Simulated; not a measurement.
Crystal: GdZn.

```xyz
2
Lattice="3.6180 0.0000 0.0000 0.0000 3.6180 0.0000 0.0000 0.0000 3.6180" Properties=species:S:1:pos:R:3 pbc="T T T"
Gd    0.0000    0.0000    0.0000
Zn    1.8090    1.8090    1.8090
```

Program: an electronic-structure code. Alike in all runs: task band structure; spin collinear, ferromagnetic start; cell as given; k mesh 7 × 7 × 7; smearing fermi-dirac 0.05 eV; basis error allowed 0.001 eV/atom.

Task: Order these runs on this cell by their pressure, lowest first.
A. level PBEsol; potentials or basis all-electron LAPW, non-relativistic; cutoff (eV) 196
B. level PBEsol; potentials or basis all-electron LAPW, inner shells corrected to Dirac's equation; cutoff (eV) 197
C. level LDA; potentials or basis all-electron LAPW, scalar-relativistic; cutoff (eV) 197

Result: C (-6.0 GPa), B (-3.7 GPa), A (2.2 GPa).

Caveats: an open f shell can end in a state above the lowest; relativity is left out, which matters for the heavier elements (some runs).

Not every run made on this cell is shown here.

Time and hardware: 3 timed runs behind this (inputs of 2 atoms) needed 25 to 54 s of wall time each, on 2 threads of Arm Neoverse N1 or Intel Xeon at 2.5 GHz (Skylake/Cascade Lake). The hosts were shared, so the times are rough. The program was a development build.
